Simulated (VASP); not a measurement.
A calculation with VASP 6.6.1 of TaSe2 (ASE script, structure from a POSCAR):

File run.py:

```python
from ase.calculators.vasp import Vasp
from ase.dft.bandgap import bandgap
from ase.io import read

atoms = read('POSCAR')
calc = Vasp(
    directory='calc',
    xc='rpbe',
    pp='PBE',
    setups='gw',
    prec='Accurate',
    encut=550,
    ediff=1e-06,
    ismear=0,
    sigma=0.05,
    lreal=False,
    lasph=True,
    nelm=100,
    algo='Normal',
    isif=2,
    lwave=False,
    lcharg=True,
    lelf=True,
    lvhar=True,
    kpts=[9, 9, 1],
    gamma=True,
)
atoms.calc = calc

print('energy (eV):', atoms.get_potential_energy())
print('free energy (eV):', atoms.get_potential_energy(force_consistent=True))
print('forces (eV/A):')
print(atoms.get_forces())
print('stress (eV/A^3, Voigt):', atoms.get_stress())
print('Fermi level (eV):', calc.get_fermi_level())
gap, top, bottom = bandgap(calc)
print('band gap (eV):', gap, 'from (spin, k, band)', top, 'to', bottom)
```

The input POSCAR:

```
TaSe2
1.0
    3.4600000000      0.0000000000      0.0000000000
   -1.7300000000      2.9964478971      0.0000000000
    0.0000000000      0.0000000000     25.1800000000
Ta Se
4 8
Direct
    0.0000000000      0.0000000000      0.5000000000
    0.0000000000      0.0000000000      0.0000000000
    0.0000000000      0.0000000000      0.7500000000
    0.0000000000      0.0000000000      0.2500000000
    0.6666666667      0.3333333333      0.9350000000
    0.3333333333      0.6666666667      0.4350000000
    0.6666666667      0.3333333333      0.5650000000
    0.3333333333      0.6666666667      0.0650000000
    0.3333333333      0.6666666667      0.8160000000
    0.6666666667      0.3333333333      0.3160000000
    0.3333333333      0.6666666667      0.6840000000
    0.6666666667      0.3333333333      0.1840000000
```

Potentials or basis: VASP PAW PBE potentials, release 64 (Ta_sv_GW, Se_GW).

The run is started by

```console
$ python run.py
```

Write the same calculation in another form: native input, structure from a POSCAR.

As run:

Contents of INCAR:

```
SYSTEM = TaSe2
PREC     = Accurate       ! precision mode
ENCUT    = 550            ! plane-wave cutoff, eV
EDIFF    = 1E-7           ! SCF threshold, eV
ISMEAR   = 0              ! smearing method
SIGMA    = 0.05           ! smearing width, eV
LREAL    = .False.        ! projectors in reciprocal space
LASPH    = .True.         ! aspherical terms in the spheres
NELM     = 100            ! most SCF steps
ALGO     = Fast           ! electronic algorithm
ISIF     = 2              ! what is computed and relaxed
LWAVE    = .False.        ! write WAVECAR
LCHARG   = .False.        ! write CHGCAR
GGA      = RP             ! functional
```

The input KPOINTS:

```
Automatic mesh
0
Gamma
  9 9 1
  0 0 0
```

The input POSCAR:

```
TaSe2
3.46
    1.000000000000      0.000000000000      0.000000000000
   -0.500000000000      0.866025403786      0.000000000000
    0.000000000000      0.000000000000      7.277456647399
Ta Se
4 8
Direct
    0.0000000000      0.0000000000      0.5000000000
    0.0000000000      0.0000000000      0.0000000000
    0.0000000000      0.0000000000      0.7500000000
    0.0000000000      0.0000000000      0.2500000000
    0.6666666667      0.3333333333      0.9350000000
    0.3333333333      0.6666666667      0.4350000000
    0.6666666667      0.3333333333      0.5650000000
    0.3333333333      0.6666666667      0.0650000000
    0.3333333333      0.6666666667      0.8160000000
    0.6666666667      0.3333333333      0.3160000000
    0.3333333333      0.6666666667      0.6840000000
    0.6666666667      0.3333333333      0.1840000000
```

Potentials or basis: VASP PAW PBE potentials, release 64 (Ta_sv_GW, Se_GW).

Launch:

```console
$ cat potpaw_PBE.64/Ta_sv_GW/POTCAR potpaw_PBE.64/Se_GW/POTCAR > POTCAR
$ mpirun -np 1 vasp_std > vasp.out
```

Both were run:

|  | ASE script, structure from a POSCAR | native input, structure from a POSCAR |
| --- | --- | --- |
| Pressure | 5.5 GPa | 5.5 GPa |
| Largest force | 0.512 eV/Å | 0.512 eV/Å |
| Band gap on the k mesh | none (metal or under the smearing width) | none (metal or under the smearing width) |

Keys that steer only the numerical path or the files written may differ.

Caveat: the PAW data sets were made with another functional, which shifts forces and pressure a little; this functional lacks dispersion, which binds the layers, so the pressure and a relaxed spacing across them are unreliable.

Run times: of two timed runs behind this (RPBE single point; inputs of 12 atoms), the shorter took 14 min of wall time and the longer 19 min, on one MPI rank of Intel Xeon Platinum 8375C (Ice Lake). The hosts were shared with other jobs, which can slow a run.
